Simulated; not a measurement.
## CdHg: course of a relaxation

Method: DFT PBE+D3(BJ), scalar-relativistic, plane waves, PAW. Settings: 420 eV cutoff, 14×8×8 k-mesh, Gaussian smearing of 0.10 eV, no spin polarisation.

What was changed: 2 of 4 Hg sites taken by Cd, cell and atoms relaxed.

Spin–orbit coupling is left out, which can shift energies with elements as heavy as these.

Command:

```bash
dft run input.yaml --threads 1 --pin off --max-ram 2560MiB --backend cpu --events-out ev --progress --plain --runs-dir out
```

Input:

```yaml
crystal:
  lattice:
    - [1.6170188966, 2.8007588857, 0.0]
    - [0.0, 0.0, 5.1547040012]
    - [4.8510566897, -2.8007588857, 0.0]
  atoms:
    - { symbol: Cd, position: [0.5, 0.75, 0.1666666667] }
    - { symbol: Hg, position: [1.0, 0.75, 0.6666666667] }
    - { symbol: Hg, position: [0.5, 0.25, 0.8333333333] }
    - { symbol: Cd, position: [0.0, 0.25, 0.3333333333] }
basis:
  ecutwfc: 420
kpoints:
  mp_grid: { grid: [14, 8, 8] }
hamiltonian:
  xc: pbe
  dispersion: d3bj
scf:
  occupations: { method: gaussian, width: 0.1 }
output:
  forces: true
  stress: true
  eigenvalues: true
relax:
  adjacent_minimum: "off"
  f_tol: 0.015
  max_steps: 60
  cell: { stress_tol: 0.15 }
```

F is the free energy. Steps run on the plane waves of an earlier cell, but the last one, and at times one on the way, on a freshly chosen basis, so a repeated geometry can differ a little in energy.

At step 8 the energy rises: a step can overshoot before the optimiser corrects it.

Steps:

```tsv
step	F − F(1) (eV)	largest force component (eV/Å)	V (Å³/atom)	P (GPa)
1	0.0000	0.067	23.345	-1.34
2	-0.0190	0.033	22.588	-0.17
3	-0.0228	0.026	22.405	0.11
4	-0.0239	0.135	21.628	1.85
5	-0.0379	0.018	22.280	0.15
6	-0.0483	0.009	22.140	0.56
7	-0.0654	0.107	22.272	0.83
8	-0.0223	0.289	22.472	1.64
9	-0.0732	0.077	23.059	-0.79
10	-0.0795	0.075	23.070	-0.43
11	-0.0841	0.036	22.950	-0.43
12	-0.0866	0.008	22.487	0.35
13	-0.0874	0.001	22.661	0.00
14	-0.0867	0.001	22.661	0.00
```

Relaxed structure:

```cif
data_structure
_symmetry_space_group_name_H-M 'P 1'
_symmetry_Int_Tables_number 1
_cell_length_a 3.2437
_cell_length_b 5.5457
_cell_length_c 5.0391
_cell_angle_alpha 90.000
_cell_angle_beta 90.000
_cell_angle_gamma 90.000
_cell_volume 90.65
loop_
_atom_site_label
_atom_site_type_symbol
_atom_site_fract_x
_atom_site_fract_y
_atom_site_fract_z
_atom_site_occupancy
Cd1 Cd 0.50000 0.75000 0.13598 1
Hg1 Hg 0.00000 0.75000 0.63450 1
Hg2 Hg 0.50000 0.25000 0.86550 1
Cd2 Cd 0.00000 0.25000 0.36402 1
```

Symmetry: Pmmn, No. 59, orthorhombic system. The conventional cell has a = 3.244 Å, b = 5.546 Å, c = 5.039 Å, α = 90.00°, β = 90.00°, γ = 90.00°. Around Cd (site symmetry mm2) lie 6 Hg at 2.99 to 3.09 Å and 6 Cd at 3.24 to 3.41 Å. Hg (site symmetry mm2) is surrounded by 6 Cd at 2.99 to 3.09 Å and 6 Hg at 3.24 to 3.42 Å.

The run converged. Time: 6.1 min on 1 thread of Intel(R) Xeon(R) 6975P-C (Granite Rapids) (shared host), peak memory 0.86 GiB.